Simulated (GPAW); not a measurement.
# KF (Carobbiite) (Fm-3m) in GPAW: settings compared, part 2 of 2

GPAW 26.7.0.

### Step 5. Equation of state, PBEsol

The input, run.py:

```python
from ase import Atoms
from ase.eos import EquationOfState
from ase.io import Trajectory
from ase.units import GPa
from gpaw import GPAW, PW, setup_paths

setup_paths.insert(0, '.')

atoms = Atoms(['K', 'F'],
              cell=[[0.0, 2.67185, 2.67185],
                    [2.67185, 0.0, 2.67185],
                    [2.67185, 2.67185, 0.0]],
              scaled_positions=[[0.0, 0.0, 0.0],
                                [0.5, 0.5, 0.5]],
              pbc=True)

traj = Trajectory('eos.traj', 'w')
volumes, energies = [], []
for x in [0.94, 0.96, 0.98, 1.0, 1.02, 1.04, 1.06]:
    a = atoms.copy()
    a.set_cell(atoms.cell * x**(1 / 3), scale_atoms=True)
    calc = GPAW(mode=PW(800),
                xc='PBEsol',
                kpts={'size': (9, 9, 9), 'gamma': True},
                occupations={'name': 'fermi-dirac', 'width': 0.05},
                nbands=16,
                convergence={'density': 1e-05, 'energy': 1e-05},
                maxiter=150,
                txt=f'eos-{x:.2f}.txt')
    a.calc = calc
    energies.append(a.get_potential_energy(force_consistent=True))
    volumes.append(a.get_volume())
    p = -a.get_stress()[:3].mean() / GPa
    calc.write(f'eos-{x:.2f}.gpw')
    traj.write(a)
    print(f'{x:.2f} {volumes[-1]:10.4f} A^3 {energies[-1]:14.6f} eV {p:9.3f} GPa', flush=True)

v0, e0, B = EquationOfState(volumes, energies, eos='birchmurnaghan').fit()
print(f'V0 = {v0:.4f} A^3, E0 = {e0:.6f} eV, B0 = {B / GPa:.2f} GPa')
```

Potentials or basis: PAW data sets generated in the run's folder for this functional, pw.

Command:

```console
gpaw-setup -f PBEsol F K
OMP_NUM_THREADS=1 python run.py
```

Log:

```text
__  _  _
 | _ |_)|_||  |
 |__||  | ||/\| - 26.7.0

Input parameters:
  mode=PW(ecut=800.0),
  convergence={'density': 1e-05, 'energy': 1e-05},
  kpts=MonkhorstPack(size=(9, 9, 9), gamma=True),
  maxiter=150,
  nbands=16,
  occupations=Occupations(name='fermi-dirac', width=0.05),
  xc=XC(name='PBEsol')

Diagonalizing LCAO Hamiltonian
Converting LCAO to pw mode

               F

       K

Atoms  # Å, Bohr magnetons
|   | symbol |        x |        y |        z |    initial magnetic moments |
|---|--------|----------|----------|----------|-----------------------------|
| 0 |      K | 0.000000 | 0.000000 | 0.000000 | ( 0.0000,  0.0000,  0.0000) |
| 1 |      F | 2.617307 | 2.617307 | 2.617307 | ( 0.0000,  0.0000,  0.0000) |

Unit cell  # Å
| periodic |        x |        y |        z |  lengths |    angles |
|----------|----------|----------|----------|----------|-----------|
|      yes | 0.000000 | 2.617307 | 2.617307 | 3.701431 | 60.000000 |
|      yes | 2.617307 | 0.000000 | 2.617307 | 3.701431 | 60.000000 |
|      yes | 2.617307 | 2.617307 | 0.000000 | 3.701431 | 60.000000 |

Number of symmetries: 48
Symmetry operations  # r_c * U_cc + t_c -> r_c
|    | kind |            matrix            |
|----|------|------------------------------|
|  0 |  σ   |  1, 0, 0,  1, 0,-1,  1,-1, 0 |
|  1 |  C2  |  1, 0, 0,  1,-1, 0,  1, 0,-1 |
|  2 |  E   |  1, 0, 0,  0, 1, 0,  0, 0, 1 |
|  3 |  σ   |  1, 0, 0,  0, 0, 1,  0, 1, 0 |
|  4 |  C4  |  1, 0,-1,  1, 0, 0,  1,-1, 0 |
|  5 |  S6  |  1, 0,-1,  1,-1, 0,  1, 0, 0 |
|  6 |  σ   |  1, 0,-1,  0, 1,-1,  0, 0,-1 |
|  7 |  C3  |  1, 0,-1,  0, 0,-1,  0, 1,-1 |
|  8 |  S6  |  1,-1, 0,  1, 0, 0,  1, 0,-1 |
|  9 |  C4  |  1,-1, 0,  1, 0,-1,  1, 0, 0 |
| 10 |  C3  |  1,-1, 0,  0,-1, 1,  0,-1, 0 |
| 11 |  σ   |  1,-1, 0,  0,-1, 0,  0,-1, 1 |
| 12 |  σ   |  0, 1, 0,  1, 0, 0,  0, 0, 1 |
| 13 |  C4  |  0, 1, 0,  0, 1,-1, -1, 1, 0 |
| 14 |  C3  |  0, 1, 0,  0, 0, 1,  1, 0, 0 |
| 15 |  S6  |  0, 1, 0, -1, 1, 0,  0, 1,-1 |
| 16 |  C2  |  0, 1,-1,  1, 0,-1,  0, 0,-1 |
| 17 |  σ   |  0, 1,-1,  0, 1, 0, -1, 1, 0 |
| 18 |  S4  |  0, 1,-1,  0, 0,-1,  1, 0,-1 |
| 19 |  C4  |  0, 1,-1, -1, 1, 0,  0, 1, 0 |
| 20 |  C3  |  0, 0, 1,  1, 0, 0,  0, 1, 0 |
| 21 |  σ   |  0, 0, 1,  0, 1, 0,  1, 0, 0 |
| 22 |  S6  |  0, 0, 1,  0,-1, 1, -1, 0, 1 |
| 23 |  C4  |  0, 0, 1, -1, 0, 1,  0,-1, 1 |
| 24 |  S4  |  0, 0,-1,  1, 0,-1,  0, 1,-1 |
| 25 |  C3  |  0, 0,-1,  0, 1,-1,  1, 0,-1 |
| 26 |  C2  |  0, 0,-1,  0,-1, 0, -1, 0, 0 |
| 27 |  S6  |  0, 0,-1, -1, 0, 0,  0,-1, 0 |
| 28 |  S4  |  0,-1, 1,  1,-1, 0,  0,-1, 0 |
| 29 |  C4  |  0,-1, 1,  0, 0, 1, -1, 0, 1 |
| 30 |  C2  |  0,-1, 1,  0,-1, 0,  1,-1, 0 |
| 31 |  σ   |  0,-1, 1, -1, 0, 1,  0, 0, 1 |
| 32 |  C3  |  0,-1, 0,  1,-1, 0,  0,-1, 1 |
| 33 |  S6  |  0,-1, 0,  0, 0,-1, -1, 0, 0 |
| 34 |  S4  |  0,-1, 0,  0,-1, 1,  1,-1, 0 |
| 35 |  C2  |  0,-1, 0, -1, 0, 0,  0, 0,-1 |
| 36 |  C2  | -1, 1, 0,  0, 1, 0,  0, 1,-1 |
| 37 |  S6  | -1, 1, 0,  0, 1,-1,  0, 1, 0 |
| 38 |  S4  | -1, 1, 0, -1, 0, 1, -1, 0, 0 |
| 39 |  C3  | -1, 1, 0, -1, 0, 0, -1, 0, 1 |
| 40 |  S6  | -1, 0, 1,  0, 0, 1,  0,-1, 1 |
| 41 |  C2  | -1, 0, 1,  0,-1, 1,  0, 0, 1 |
| 42 |  C3  | -1, 0, 1, -1, 1, 0, -1, 0, 0 |
| 43 |  S4  | -1, 0, 1, -1, 0, 0, -1, 1, 0 |
| 44 |  C2  | -1, 0, 0,  0, 0,-1,  0,-1, 0 |
| 45 |  i   | -1, 0, 0,  0,-1, 0,  0, 0,-1 |
| 46 |  σ   | -1, 0, 0, -1, 1, 0, -1, 0, 1 |
| 47 |  C2  | -1, 0, 0, -1, 0, 1, -1, 1, 0 |

BZ-sampling:
  Number of BZ points: 729
  Number of IBZ points: 35

  Monkhorst-Pack size: [9, 9, 9]
  Monkhorst-Pack shift: [0, 0, 0]

K-points  # in reciprocal-cell coordinates
|     |                                coordinates |     weight |
|-----|--------------------------------------------|------------|
|   0 | (  0.00000000,   0.00000000,   0.00000000) | 0.00137174 |
|   1 | (  0.11111111,   0.11111111,   0.00000000) | 0.00823045 |
|   2 | (  0.11111111,   0.11111111,   0.11111111) | 0.01097394 |
|   3 | (  0.22222222,   0.11111111,   0.11111111) | 0.01646091 |
|   4 | (  0.22222222,   0.22222222,   0.00000000) | 0.00823045 |
|   5 | (  0.22222222,   0.22222222,   0.11111111) | 0.03292181 |
|   6 | (  0.22222222,   0.22222222,   0.22222222) | 0.01097394 |
|   7 | (  0.33333333,   0.22222222,   0.11111111) | 0.03292181 |
|   8 | (  0.33333333,   0.22222222,   0.22222222) | 0.03292181 |
|   9 | (  0.33333333,   0.33333333,  -0.33333333) | 0.01646091 |
| ... |                                            |            |
|  34 | (  0.44444444,   0.44444444,   0.44444444) | 0.01097394 |

Plane wave coefficients: 1863
Cutoff: 800.0 eV

Spin-components: 1 (collinear spins)
Bands:           16
Projectors:      10
Spin-degeneracy: 2
Datatype:        complex128

Parallelization:
  kpt:    1
  domain: 1
  band:   1

Density:
  Valence electrons: 16.0
  Components: 1
  Grid points: [25 25 25]
  Charge: 0.0  # |e|

Potential:
  Grid points: [25 25 25]

species:
  K:
    name:    Potassium
    Z:       19.0
    valence: 9
    core:    10
    charge:  0.0  # [|e|]
    compensation charges:
      type: gauss
      rc: 0.35  # [Å]
      lmax: 2
    cutoffs:
      filter: 1.91  # [Å]
      core: 1.27  # [Å]
    projectors
    | kind |    occ | energy [eV] | rcut [Å] |
    |------|--------|-------------|----------|
    |   3s |  2.000 |     -35.262 |    1.122 |
    |   4s |  1.000 |      -2.301 |    1.122 |
    |   3p |  6.000 |     -18.797 |    1.106 |
    |    p |        |       8.414 |    1.106 |
    |    d |        |       0.000 |    0.937 |

    Using partial waves for K as LCAO basis

  F:
    name:    Fluorine
    Z:       9.0
    valence: 7
    core:    2
    charge:  0.0  # [|e|]
    compensation charges:
      type: gauss
      rc: 0.20  # [Å]
      lmax: 2
    cutoffs:
      filter: 1.14  # [Å]
      core: 0.74  # [Å]
    projectors
    | kind |    occ | energy [eV] | rcut [Å] |
    |------|--------|-------------|----------|
    |   2s |  2.000 |     -29.719 |    0.635 |
    |   2p |  5.000 |     -11.050 |    0.635 |
    |    s |        |      -2.507 |    0.635 |
    |    p |        |      16.162 |    0.635 |
    |    d |        |       0.000 |    0.635 |

    Using partial waves for F as LCAO basis

Reference energy: -19066.438704  # eV

eigensolver:
  PPCG
  Converge bands: occupied
  niter=2

density mixing:
  MSR1-Mixer
  Pratt-step length: 0.05
  Maximum mixing coefficient: 0.75
  Old densities: 10
  SVD Regularization: 0.005
  Good broyden scale: 1.0
  Trust region scale: 1.0
  Backstep threshold: 4.0
  History deletion threshold: 6.0
  Fourier metric: weight=20.0, sigma=0.015

occupation numbers:
  Fermi-Dirac:
    width: 0.0500  # eV

poisson solver:
  ecut: 6400.0  # eV

xc functional:
  name: PBEsol with 2 nearest neighbor stencil

convergence criteria:
- Maximum integral of absolute [dens]ity change: 1e-05 electrons / valence electron
- Maximum [total energy] change in last 3 cyles: 1e-05 eV / valence electron
- Maximum integral of absolute [eigenst]ate change: 4e-08 eV^2 / valence electron
maximum number of iterations: 150

SCF iterations
|iter     | |      energy | eigst |  dens |
|---------|-|-------------|-------|-------|
|iter:   1| |   -9.309119 | -0.17 |       |
|iter:   2| |   -9.145094 | -2.39 | -1.19 |
|iter:   3| |   -8.664033 | -0.81 | -1.23 |
|iter:   4| |   -8.657193 | -2.52 | -1.56 |
|iter:   5| |   -8.661369 | -3.24 | -1.84 |
|iter:   6| |   -8.661914 | -4.60 | -2.49 |
|iter:   7| |   -8.661967 | -5.83 | -3.19 |
|iter:   8| |   -8.661975c| -6.45 | -3.62 |
|iter:   9| |   -8.661975c| -7.46c| -4.75 |
|iter:  10| |   -8.661975c| -7.65c| -5.07c|

Converged in 10 steps
Energy contributions relative to reference atoms: (reference = -19066.438704)

Energy contributions:
  Kinetic:           6.398439
  Coulomb:          -4.764016
  Zero:             -0.628482
  External:          0.000000
  Xc:               -9.667916
  Entropy:          -0.000000
  Spinorbit:         0.000000
  ----------------------------
  Free energy:      -8.661975
  Extrapolated:     -8.661975

dipole moment: (-19.067739, -19.067739, -19.067739)  # |e|*Ang

Fermi level: 1.927
Eigenvalues  # (at kpt = [0.000, 0.000, 0.000])
| band index |      eig [eV] | occ [0-2] |
|------------|---------------|-----------|
|          0 |       -25.894 |     2.000 |
|          1 |       -18.700 |     2.000 |
|          2 |        -9.189 |     2.000 |
|          3 |        -9.189 |     2.000 |
|          4 |        -9.189 |     2.000 |
|          5 |        -0.127 |     2.000 |
[... 8 lines left out ...]
|         14 |        16.917 |     0.000 |
|         15 |        25.037 |     0.000 |

Gap: 6.362 eV
Transition (v -> c):
  (s=0, k=0, n=7, [0.00, 0.00, 0.00]) -> (s=0, k=0, n=8, [0.00, 0.00, 0.00])
No difference between direct/indirect transitions

Stress tensor  # eV/Ang^3
|         x |         y |         z |
|-----------|-----------|-----------|
| -0.003963 |  0.000000 | -0.000000 |
|  0.000000 | -0.003963 | -0.000000 |
| -0.000000 | -0.000000 | -0.003963 |

# Writing to eos-0.94.gpw (mode='')
```

Run time: 2.1 min. Hardware: 1 thread of Arm Neoverse V2, shared host; peak memory 0.21 GiB.

Results:

```
Equilibrium volume                      : 18.70 Å³/atom
Bulk modulus                            : 33 GPa
Pressure derivative of the bulk modulus : 3.6 (rough: it moves with the points fitted)
```

Energy against volume, from the lowest point:
```
volume (Å³/atom)  energy (meV/atom)
          17.929               3.50
          18.311               0.86
          18.692               0.00
          19.074               0.73
          19.455               2.97
          19.837               6.39
          20.218              11.17
```

### Step 6. Band structure, r2SCAN

The input, run.py:

```python
from ase import Atoms
from ase.dft.bandgap import bandgap
from ase.io import write
from ase.units import GPa
from gpaw import GPAW, PW

atoms = Atoms(['K', 'F'],
              cell=[[0.0, 2.67185, 2.67185],
                    [2.67185, 0.0, 2.67185],
                    [2.67185, 2.67185, 0.0]],
              scaled_positions=[[0.0, 0.0, 0.0],
                                [0.5, 0.5, 0.5]],
              pbc=True)

calc = GPAW(mode=PW(800),
            xc='MGGA_X_R2SCAN+MGGA_C_R2SCAN',
            kpts={'size': (9, 9, 9), 'gamma': True},
            occupations={'name': 'fermi-dirac', 'width': 0.05},
            nbands=16,
            convergence={'density': 1e-05, 'energy': 1e-05},
            maxiter=150,
            txt='gpaw.txt')
atoms.calc = calc
energy = atoms.get_potential_energy()
forces = atoms.get_forces()
stress = atoms.get_stress()
calc.write('gs.gpw')
write('result.traj', atoms)
print(f'Energy: {energy:.6f} eV')
print('Forces (eV/A):')
print(forces.round(4))
print('Stress (GPa):', (stress / GPa).round(3))
print('Fermi level:', round(calc.get_fermi_level(), 4), 'eV')
print(f'Gap: {bandgap(calc)[0]:.4f} eV, direct: {bandgap(calc, direct=True)[0]:.4f} eV')

path = atoms.cell.bandpath('GXWKGLUWLK,UX', npoints=80, eps=1e-4)
bs_calc = calc.fixed_density(kpts=path, symmetry='off', nbands=26,
                             convergence={'bands': 'CBM+6.0', 'eigenstates': 1e-6}, txt='bands.txt')
bs = bs_calc.band_structure()
bs.write('bs.json')
print(f'Gap on the path: {bandgap(bs_calc)[0]:.4f} eV')
```

Potentials or basis: GPAW PAW data sets (gpaw-data 1.2.1), pw.

Command:

```console
OMP_NUM_THREADS=1 python run.py
```

gpaw.txt:

```text
__  _  _
 | _ |_)|_||  |
 |__||  | ||/\| - 26.7.0

Input parameters:
  mode=PW(ecut=800.0),
  convergence={'density': 1e-05, 'energy': 1e-05},
  kpts=MonkhorstPack(size=(9, 9, 9), gamma=True),
  maxiter=150,
  nbands=16,
  occupations=Occupations(name='fermi-dirac', width=0.05),
  xc=XC(name='MGGA_X_R2SCAN+MGGA_C_R2SCAN')

Diagonalizing LCAO Hamiltonian
Converting LCAO to pw mode

               F

       K

Atoms  # Å, Bohr magnetons
|   | symbol |        x |        y |        z |    initial magnetic moments |
|---|--------|----------|----------|----------|-----------------------------|
| 0 |      K | 0.000000 | 0.000000 | 0.000000 | ( 0.0000,  0.0000,  0.0000) |
| 1 |      F | 2.671850 | 2.671850 | 2.671850 | ( 0.0000,  0.0000,  0.0000) |

Unit cell  # Å
| periodic |        x |        y |        z |  lengths |    angles |
|----------|----------|----------|----------|----------|-----------|
|      yes | 0.000000 | 2.671850 | 2.671850 | 3.778567 | 60.000000 |
|      yes | 2.671850 | 0.000000 | 2.671850 | 3.778567 | 60.000000 |
|      yes | 2.671850 | 2.671850 | 0.000000 | 3.778567 | 60.000000 |

Number of symmetries: 48
[... 199 lines left out ...]

Energy contributions:
  Kinetic:           2.544117
  Coulomb:          -0.731918
  Zero:             -0.720732
  External:          0.000000
  Xc:              -15.952276
  Entropy:          -0.000000
  Spinorbit:         0.000000
  ----------------------------
  Free energy:     -14.860810
  Extrapolated:    -14.860810

dipole moment: (-19.488465, -19.488465, -19.488465)  # |e|*Ang

Fermi level: 4.811
Eigenvalues  # (at kpt = [0.000, 0.000, 0.000])
| band index |      eig [eV] | occ [0-2] |
|------------|---------------|-----------|
|          0 |       -27.949 |     2.000 |
|          1 |       -20.696 |     2.000 |
|          2 |       -10.462 |     2.000 |
|          3 |       -10.462 |     2.000 |
|          4 |       -10.462 |     2.000 |
|          5 |        -0.899 |     2.000 |
[... 8 lines left out ...]
|         14 |        16.262 |     0.000 |
|         15 |        24.497 |     0.000 |

Gap: 6.834 eV
Transition (v -> c):
  (s=0, k=0, n=7, [0.00, 0.00, 0.00]) -> (s=0, k=0, n=8, [0.00, 0.00, 0.00])
No difference between direct/indirect transitions

Forces  # eV/Ang
|        x |       y |       z |
|----------|---------|---------|
| -0.00000 | 0.00000 | 0.00000 |  # K    0
|  0.00000 | 0.00000 | 0.00000 |  # F    1

Stress tensor  # eV/Ang^3
|         x |        y |         z |
|-----------|----------|-----------|
|  0.009203 | 0.000000 | -0.000000 |
|  0.000000 | 0.009203 |  0.000000 |
| -0.000000 | 0.000000 |  0.009203 |

# Writing to gs.gpw (mode='')
```

stdout:

```text
Energy: -14.860810 eV
Forces (eV/A):
[[-0.  0.  0.]
 [ 0.  0.  0.]]
Stress (GPa): [ 1.474  1.474  1.474  0.    -0.     0.   ]
Fermi level: 4.811 eV
Gap: 6.8341 eV, direct: 6.8341 eV
Gap on the path: 6.8341 eV
```

It took 2.2 min on 1 thread of Arm Neoverse V2, shared host; peak memory 0.34 GiB.

What came out:

```
Free energy             : -14.8608 eV
Pressure                : -1.5 GPa
Band gap on the k mesh  : 6.83 eV, direct
Band gap along the path : 6.83 eV, direct
```

Levels at the corners of the path, in eV from the valence-band top:
```csv
point,band 5,band 6,band 7,band 8,band 9,band 10,band 11,band 12
Γ,-9.56,0.00,0.00,0.00,6.83,11.43,11.43,11.43
X,-9.77,-0.20,-0.05,-0.05,8.79,11.21,12.39,14.45
W,-9.65,-0.39,-0.16,-0.16,10.32,10.32,12.09,14.29
K,-9.71,-0.32,-0.19,-0.19,9.54,11.32,11.97,14.34
Γ,-9.56,0.00,0.00,0.00,6.83,11.43,11.43,11.43
L,-9.60,-0.76,-0.33,-0.33,9.69,11.21,12.85,12.85
U,-9.71,-0.32,-0.19,-0.19,9.54,11.32,11.97,14.34
W,-9.65,-0.39,-0.16,-0.16,10.32,10.32,12.09,14.29
L,-9.60,-0.76,-0.33,-0.33,9.69,11.21,12.85,12.85
K,-9.71,-0.32,-0.19,-0.19,9.54,11.32,11.97,14.34
U,-9.71,-0.32,-0.19,-0.19,9.54,11.32,11.97,14.34
X,-9.77,-0.20,-0.05,-0.05,8.79,11.21,12.39,14.45
```

Caveat: the PAW data sets were made with another functional, which shifts forces and pressure a little. r2SCAN opens gaps a little over a GGA but as a rule still falls short of measured ones.

### Step 7. Overview

| task | level | potentials or basis | band path | band points | gap on the mesh (eV) | pressure (GPa) |
| --- | --- | --- | --- | --- | --- | --- |
| band structure | LDA | the program's PAW data sets (release 1.2.1) made for this functional, pw | GXWKGLUWLK,UX | 80 | 5.80 | -4.3 |
| equation of state | LDA | the program's PAW data sets (release 1.2.1) made for this functional, pw | - | - | - | - |
| band structure | PBE | GPAW PAW data sets (gpaw-data 1.2.1), pw | GXWKGLUWLK,UX | 80 | 6.18 | 0.6 |
| equation of state | PBEsol | PAW data sets generated in the run's folder for this functional, pw | - | - | - | - |
| band structure | r2SCAN | GPAW PAW data sets (gpaw-data 1.2.1), pw | GXWKGLUWLK,UX | 80 | 6.83 | -1.5 |

Alike in all rows: no spin polarisation; cell as given; k mesh 9 × 9 × 9; cutoff (eV) 800; smearing fermi-dirac 0.05 eV.

Caveats: the minimum lies near or beyond the end of the volumes run (some runs); the PAW data sets were made with another functional, which shifts forces and pressure a little (some runs).

Total energies depend on the potentials used, so only differences within one code and one set of settings carry meaning.
